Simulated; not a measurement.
BiO: convergence with smearing width

Input of the first run (smearing width 0.3 eV); the others differ in this setting and in those tied to it:

The input input.yaml:

```yaml
crystal:
  lattice:
    - [1.9998985427, 1.154641962, 3.1223286876]
    - [-1.9998985427, 1.154641962, 3.1223286876]
    - [0.0, -2.309283924, 3.1223286876]
  atoms:
    - { symbol: Bi, position: [0.007272, 0.007272, 0.007272] }
    - { symbol: O, position: [0.267728, 0.267728, 0.267728] }
hamiltonian:
  xc: r2scan
  pseudopotentials: { kind: paw_fr }
magnetization:
  noncollinear: true
  spin_orbit: true
kpoints:
  mp_grid: { grid: [7, 7, 7] }
scf:
  occupations: { method: gaussian, width: 0.3 }
output:
  forces: true
  stress: true
  eigenvalues: true
```

Potentials or basis: built-in PAW.

Command:

```sh
$ dft run input.yaml --threads 2 --pin off --max-ram 5632MiB --backend cpu --events-out ev --progress --plain --runs-dir out
```

The cell comes from a database or a generator and needn't be the stable form of this composition.

Hardware: 2 threads of Arm Neoverse V2, with other jobs on the host.

```csv
smearing width,"energy less the tightest run, at zero smearing (meV/atom)",pressure (GPa),largest force (eV/Å),SCF cycles,CPU time (s),peak memory (GiB)
0.3 eV,-1.38,0.54,0.068,8,25,0.61
0.2 eV,-0.15,0.50,0.079,8,25,0.61
0.15 eV,-0.19,0.48,0.084,8,26,0.61
0.1 eV,-0.40,0.46,0.089,8,26,0.61
0.05 eV,-0.23,0.43,0.091,8,26,0.61
0.025 eV,-0.08,0.40,0.095,8,26,0.61
0.01 eV,-0.01,0.36,0.095,8,26,0.61
0.005 eV,0.00,0.32,0.093,8,26,0.61
```

Against the tightest run, the energy stays within 1 meV/atom from 0.2 eV on; the pressure stays within 0.1 GPa from 0.025 eV on; the largest force stays within 0.005 eV/Å from 0.1 eV on. Narrower smearing needs a denser k mesh, so at a fixed mesh the narrowest width isn't the most accurate. The tightest run that finished is the yardstick and may itself not be fully converged.

Caveat, for the tightest run too: the PAW data sets come from PBE, with cores solved anew for the run's functional, which leaves a small shift of forces and pressure.
